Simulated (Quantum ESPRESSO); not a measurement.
**NaNiO2 under changes of volume**

One of the cells (9.977 Å³/atom); the others are scaled copies at fixed shape and fractional positions:

```xyz
4
Lattice="2.6650 -1.4300 0.0000 2.6650 1.4300 0.0000 -1.9577 0.0000 5.2360" Properties=species:S:1:pos:R:3 pbc="T T T"
Ni    0.0000    0.0000    0.0000
Na    1.6862    0.0000    2.6180
O     3.4469    0.0000    1.0734
O    -0.0746    0.0000    4.1626
```

| Item | Value |
| --- | --- |
| Program | Quantum ESPRESSO 7.5 |
| Functional | PBEsol |
| Potentials or basis | GBRV 1.5 PBEsol |
| Cutoff | 612 eV |
| Density cutoff | 4898 eV |
| k mesh | 11 × 11 × 5 |
| Occupations | fermi-dirac, width 0.05 eV |
| Spin | collinear spin, ferromagnetic start |
| Starting moments | [1.0, 0.0, 0.0, 0.0] μB |

| volume (Å³/atom) | energy over the lowest point (meV/atom) | pressure (GPa) | largest force (eV/Å) |
| --- | --- | --- | --- |
| 9.378 | 2.44 | 3.6 | 0.901 |
| 9.578 | 0.00 | 0.0 | 1.033 |
| 9.778 | 1.85 | -3.3 | 1.152 |
| 9.977 | 7.51 | -6.1 | 1.259 |
| 10.177 | 16.55 | -8.7 | 1.356 |
| 10.376 | 28.61 | -11.0 | 1.443 |
| 10.576 | ? | ? | ? |

**Question.** What does the run at 10.576 Å³/atom give?

**Answer.** Energy over the lowest point 43.33 meV/atom; pressure -13.0 GPa; largest force 1.522 eV/Å.

Worked out: A Birch-Murnaghan fit of order 3 (a polynomial in V^(-2/3)) to the other rows has its minimum at 9.59 Å³/atom with B0 = V·E''(V) = 164 GPa and B' = 4.5 at fixed shape and positions, which overstates the stiffness. It gives 43.41 meV/atom at 10.576 Å³/atom, against the run's 43.33, and -dE/dV = -12.9 GPa, against -13.0.

Energies are extrapolated to zero smearing.

Caveats: a cell with one magnetic atom can't hold antiferromagnetic order, which such compounds often take; forces of over 1 eV/Å show positions far from the minimum, so gaps and moduli don't describe the material at rest (some runs).

Run times: 7 timed runs behind this (PBEsol single point; inputs of 4 atoms) took 2.1 to 2.3 min of wall time each (median 2.3 min), on 2 MPI ranks of Arm Neoverse V2. Launch command: `OMP_NUM_THREADS=1 mpirun -n 2 pw.x -nk 2 -in pw.in > pw.out`. The hosts were shared, so the times are rough.
